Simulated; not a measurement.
# How much do the gradients of AlN with Ge replacing N depend on the method?

Cell: a supercell of AlN (wurtzite type, P6_3mc) built from a COD entry, with the ions relaxed around the defect (PBE).

```cif
data_Al16GeN15
_symmetry_space_group_name_H-M 'P3m1'
_symmetry_Int_Tables_number 156
_cell_length_a 6.2260
_cell_length_b 6.2260
_cell_length_c 9.9620
_cell_angle_alpha 90.000
_cell_angle_beta 90.000
_cell_angle_gamma 120.000
loop_
_atom_site_label
_atom_site_type_symbol
_atom_site_symmetry_multiplicity
_atom_site_Wyckoff_symbol
_atom_site_fract_x
_atom_site_fract_y
_atom_site_fract_z
Al1 Al 1 a 0.0000 0.0000 0.9588
Al2 Al 1 a 0.0000 0.0000 0.4877
Al3 Al 3 d 0.0057 0.5029 0.0020
Al4 Al 3 d 0.9937 0.4969 0.5051
Al9 Al 3 d 0.1822 0.8178 0.2644
Al10 Al 3 d 0.1692 0.8308 0.7411
Al15 Al 1 c 0.6667 0.3333 0.2467
Al16 Al 1 c 0.6667 0.3333 0.7577
Ge Ge 1 a 0.0000 0.0000 0.1792
N18 N 1 a 0.0000 0.0000 0.6879
N19 N 3 d 0.0044 0.5022 0.1935
N20 N 3 d 0.9916 0.4958 0.6910
N25 N 3 d 0.1723 0.8277 0.4544
N26 N 3 d 0.1729 0.8271 0.9269
N31 N 1 c 0.6667 0.3333 0.4392
N32 N 1 c 0.6667 0.3333 0.9477
```

One atom of each set is listed.

First run. Method: Kohn–Sham DFT, PBE, plane waves and PAW, scalar-relativistic, 420 eV cutoff, Γ-centred 4×4×2 k-points, Fermi–Dirac smearing 0.01 eV, cell charge -1.

```
site  V_zz (10²¹ V/m²)     η
 Al1              0.62  0.00
 Al2              2.44  0.00
 Al3             -0.63  0.33
 Al4             -0.27  0.11
 Al9              1.58  0.97
Al10              0.67  0.42
Al15              1.26  0.00
  Ge              7.79  0.00
 N18              0.54  0.00
 N19             -3.78  0.33
 N20             -0.91  0.59
 N25             -1.31  0.27
 N26             -2.16  0.51
 N32             0.093  0.00
```

Second run. The same atoms and settings, except that the functional is r2SCAN and the cutoff is 500 eV.

**Question.** Given the first result, estimate the second.

**Answer.** 

```tsv
site	V_zz	η	change of V_zz
Al1	0.60	0.00	-0.02
Al2	2.46	0.00	+0.02
Al3	-0.63	0.35	0.00
Al4	-0.27	0.04	0.00
Al9	-1.60	0.98	–
Al10	0.67	0.44	0.00
Al15	1.28	0.00	+0.02
Ge	8.00	0.00	+0.21
N18	0.57	0.00	+0.03
N19	-3.89	0.33	-0.11
N20	-0.95	0.58	-0.04
N25	-1.34	0.25	-0.03
N26	-2.25	0.50	-0.09
N32	0.083	0.00	-0.01
```

The largest change of V_zz along a kept axis is on Ge, from 7.79 to 8.00. In per cent, |V_zz| changes by -2 to +2 on Al, +3 on Ge, +2 to +5 on N (all sites that start above 0.5, bar those whose gradient vanishes or changes sign or whose main axis turns by over 40°). On Al9 the largest principal value lies along another axis in the second run, so the two V_zz can't be compared directly. The table leaves out 2 of the 16 sites, with |V_zz| up to 0.32; their tensors move by 0.01 at most along any direction. The statements above cover all sites.

The defect repeats with the cell of 32 atoms, so it feels its images: sites between two images don't show the values beside a lone defect, and zeros or small values of η there can come from the images' arrangement. Al and N carry a gradient in the pure host already, so the values there aren't the defect's effect alone. The relaxation keeps the site symmetry 3m of the start, so the impurity can move only along its axis; a start off the site could end lower. A uniform background compensates the cell's charge.
For the first run: With a gap of 0.7 eV on this mesh, small gradients can still move by 0.1 × 10²¹ V/m² or more as the k-mesh gets denser. The cell keeps the host's lattice, where the PBE pressure is 13 GPa (in a charged cell this depends on the convention for the mean potential).
For the second run: With these PAW files V_zz is typically within 2 to 3 % of all-electron values, but misses above 10 % occur on Al. The cell keeps the host's lattice, where the r2SCAN pressure is 9 GPa (in a charged cell this depends on the convention for the mean potential).

Cost: of two timed runs behind this (inputs of 32 atoms), the shorter took 91 s of wall time and the longer 2.2 min, on one thread of Arm Neoverse V1. Launch command: `dft run input.yaml --threads 1 --pin off --max-ram 3072MiB --backend cpu --events-out ev --progress --plain --runs-dir out`. The machines were shared, and the program was a development build.
